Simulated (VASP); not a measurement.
Input of a VASP 6.6.1 run:

File POSCAR:

```
RbCl
1.0
    3.9359705100      0.0000000000      0.0000000000
    0.0000000000      3.9359705100      0.0000000000
    0.0000000000      0.0000000000      3.9359705100
Rb Cl
1 1
Direct
    0.0000000000      0.0000000000      0.0000000000
    0.5000000000      0.5000000000      0.5000000000
```

INCAR.step1

```
SYSTEM = RbCl
  PREC = Accurate
  ENCUT = 520
  EDIFF = 1E-6
  ISMEAR = -1
  SIGMA = 0.05
  LREAL = .False.
  LASPH = .True.
  NELM = 60
  ALGO = Fast
  ISIF = 2
  LWAVE = .False.
  LCHARG = .True.
  GGA = PS
  NBANDS = 15
```

Contents of KPOINTS.step1:

```
Automatic mesh
0
Gamma
  7 7 7
  0 0 0
```

The input INCAR.step2:

```
SYSTEM = RbCl
  PREC = Accurate
  ENCUT = 520
  EDIFF = 1E-6
  ISMEAR = 0
  SIGMA = 0.05
  LREAL = .False.
  LASPH = .True.
  NELM = 60
  ALGO = Fast
  ISIF = 2
  LWAVE = .False.
  LCHARG = .False.
  GGA = PS
  NBANDS = 15
  ICHARG = 11
```

File KPOINTS.step2:

```
path GXMGRX,MR
20
line-mode
reciprocal
 0.0000000000  0.0000000000  0.0000000000  G
 0.0000000000  0.5000000000  0.0000000000  X

 0.0000000000  0.5000000000  0.0000000000  X
 0.5000000000  0.5000000000  0.0000000000  M

 0.5000000000  0.5000000000  0.0000000000  M
 0.0000000000  0.0000000000  0.0000000000  G

 0.0000000000  0.0000000000  0.0000000000  G
 0.5000000000  0.5000000000  0.5000000000  R

 0.5000000000  0.5000000000  0.5000000000  R
 0.0000000000  0.5000000000  0.0000000000  X

 0.5000000000  0.5000000000  0.0000000000  M
 0.5000000000  0.5000000000  0.5000000000  R
```

Potentials or basis: VASP PAW PBE potentials, release 64 (Rb_sv, Cl).

Command:

```bash
$ cat potpaw_PBE.64/Rb_sv/POTCAR potpaw_PBE.64/Cl/POTCAR > POTCAR
$ cp INCAR.step1 INCAR
$ cp KPOINTS.step1 KPOINTS
$ mpirun -np 1 vasp_std > vasp.out
$ cp INCAR.step2 INCAR
$ cp KPOINTS.step2 KPOINTS
$ mpirun -np 1 vasp_std > vasp.out
```

(1) Predict the band gap along the path.

(2) Estimate the band gap on the k mesh.

Answers

(1) 4.77 eV, indirect (least direct gap 4.87 eV).

(2) 4.79 eV, indirect (least direct gap 4.87 eV).

Caveat: the log is that of the step along the path at fixed density, whose energy, stress, charges and moments have no meaning.

Cost: the PBEsol band structure behind this (2 atoms in its input) took 39 s on one MPI rank of Intel Xeon 6975P-C (Granite Rapids). The host was shared with other jobs.
